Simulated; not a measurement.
**Gradients around a point defect in BN with Si replacing B**

Defect: Si replacing B, cell charge +1, 36 atoms; a supercell of BN (space group P6_3/mmc) built from a COD entry, with the ions relaxed around the defect (PBE).

```cif
data_SiB17N18
_symmetry_space_group_name_H-M 'P-6m2'
_symmetry_Int_Tables_number 187
_cell_length_a 7.6200
_cell_length_b 7.6200
_cell_length_c 6.5980
_cell_angle_alpha 90.000
_cell_angle_beta 90.000
_cell_angle_gamma 120.000
loop_
_atom_site_label
_atom_site_type_symbol
_atom_site_symmetry_multiplicity
_atom_site_Wyckoff_symbol
_atom_site_fract_x
_atom_site_fract_y
_atom_site_fract_z
Si Si 1 a 0.0000 0.0000 0.0000
B2 B 6 l 0.9989 0.3402 0.0000
B6 B 1 c 0.3333 0.6667 0.0000
B8 B 1 e 0.6667 0.3333 0.0000
B10 B 3 k 0.1118 0.8882 0.5000
B12 B 3 k 0.1114 0.5557 0.5000
B14 B 3 k 0.4447 0.2224 0.5000
N19 N 1 b 0.0000 0.0000 0.5000
N20 N 6 m 0.0000 0.3334 0.5000
N24 N 1 d 0.3333 0.6667 0.5000
N26 N 1 f 0.6667 0.3333 0.5000
N28 N 3 j 0.1225 0.8775 0.0000
N30 N 3 j 0.1118 0.5559 0.0000
N32 N 3 j 0.4450 0.2225 0.0000
```

One atom of each set is listed.

Level of theory: DFT, PBE, plane waves and PAW (field gradients read without the response of the frozen cores, which leaves them typically 4 to 6 % off), scalar-relativistic, 420 eV cutoff, Γ-centred 4×4×4 k-points, Fermi–Dirac smearing 0.01 eV, cell charge +1.

Conventions: |V_zz| ≥ |V_yy| ≥ |V_xx|, η = (V_xx − V_yy)/V_zz, C_Q = eQV_zz/h.

Moments used: Q(14N) = 20.44 mb; Q(11B) = 40.59 mb. A dash for C_Q marks nuclei without such a moment.

**Question.** List the sites by distance from the defect with their parameters.

**Answer.** The run is not spin-polarised.

| site | atoms alike | distance (Å) | V_zz (10²¹ V/m²) | η | C_Q (MHz) |
| --- | --- | --- | --- | --- | --- |
| Si | 1 | 0.00 | 12.20 | 0.00 | – |
| N28 | 3 | 1.62 | 1.21 | 0.56 | 0.596 |
| B2 | 6 | 2.60 | 2.86 | 0.27 | 2.81 |
| N32 | 3 | 2.94 | -1.41 | 0.46 | -0.699 |
| N19 | 1 | 3.30 | 0.12 | 0.00 | 0.060 |
| B10 | 3 | 3.61 | 2.86 | 0.08 | 2.81 |
| N30 | 3 | 3.88 | 1.00 | 0.46 | 0.493 |
| N20 | 6 | 4.16 | -0.57 | 0.11 | -0.280 |
| B6 | 1 | 4.40 | 2.92 | 0.00 | 2.87 |
| B12 | 3 | 5.09 | 2.88 | 0.01 | 2.83 |
| N24 | 1 | 5.50 | -0.57 | 0.00 | -0.281 |

The nearest sites are listed, then the nearest (where missing) and the farthest of each element: 11 of 14 sites, with |V_zz| up to 2.88 on the others.

In the pure host the sites of B and N aren't cubic and carry a gradient already, which isn't given here, so their values aren't the defect's effect alone.

The impurity has 3 N at 1.62 Å.

The defect repeats with the cell of 36 atoms, so it feels its images. N19, B10, N30, N20, B6, B12 and N24 lie about as near to a second image as to the first, so V_zz and η there (zeros too) aren't those beside a lone defect. The relaxation keeps the site symmetry -6m2 of the start, so the impurity can't leave its site; a start off the site could end lower. A uniform background compensates the cell's charge.

Timing: the run behind this (36 atoms in its input) took 26 s of wall time on 4 threads of Intel Xeon Platinum 8488C (Sapphire Rapids), with a peak memory of 1.3 GiB. Command: `dft run input.yaml --threads 4 --pin off --max-ram 8192MiB --backend cpu --events-out ev --progress --plain --runs-dir out`. The machine was shared, and the program was a development build.
